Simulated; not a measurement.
Runs of the program on C. Symmetry: P6_3/mmc, No. 194, hexagonal system. Conventional cell: a = 2.522 Å, b = 2.522 Å, c = 8.237 Å, α = 90.00°, β = 90.00°, γ = 120.00°. C (site symmetry 3m) has 4 C at 1.54 Å as nearest neighbours. Around C (site symmetry 3m) lie 4 C at 1.54 Å. This is a hexagonal form of diamond, not graphite.

```csv
task,level,spin,cell,cutoff (eV),smearing,search for lower states,basis error allowed,gap on the mesh (eV),pressure (GPa),largest force (eV/Å)
band structure,LDA,off,as given,413,fermi-dirac 0.05 eV,-,0.002 eV/atom,(c),-12.4,0.33
relaxation of cell and atoms,PBEsol-PBE,"collinear, random start",relaxed,-,fermi-dirac 0.15 eV,off,0.001 eV/atom,4.34,0.0,-
band structure,r2SCAN,off,as given,410,fermi-dirac 0.05 eV,-,0.002 eV/atom,4.64,(a),0.36
single point,PBE,off,as given,449,fermi-dirac 0.05 eV,-,0.001 eV/atom,4.42,2.2,0.33
band structure,PBEsol,off,as given,411,fermi-dirac 0.05 eV,-,0.002 eV/atom,4.28,(b),0.33
```

Alike in all rows: potentials or basis all-electron LAPW, scalar-relativistic; k mesh 12 × 12 × 4.

Fill in the values left out.

(a) -2.1; (b) -4.3; (c) 4.38.

A k mesh can miss the band edges.

Not every run made on this cell is shown here.

Wall time of the runs with 8 atoms in the input: PBEsol band structure, 8.4 s; LDA band structure, 8.5 s; r2SCAN band structure, 9 s; PBE single point, 20 s; PBEsol-PBE cell relaxation, 3.6 min. They ran on 4 threads of various Arm Neoverse and Intel Xeon processors. The times give a sense of scale, and aren't a controlled comparison. The hosts were shared, and the program was a development build.
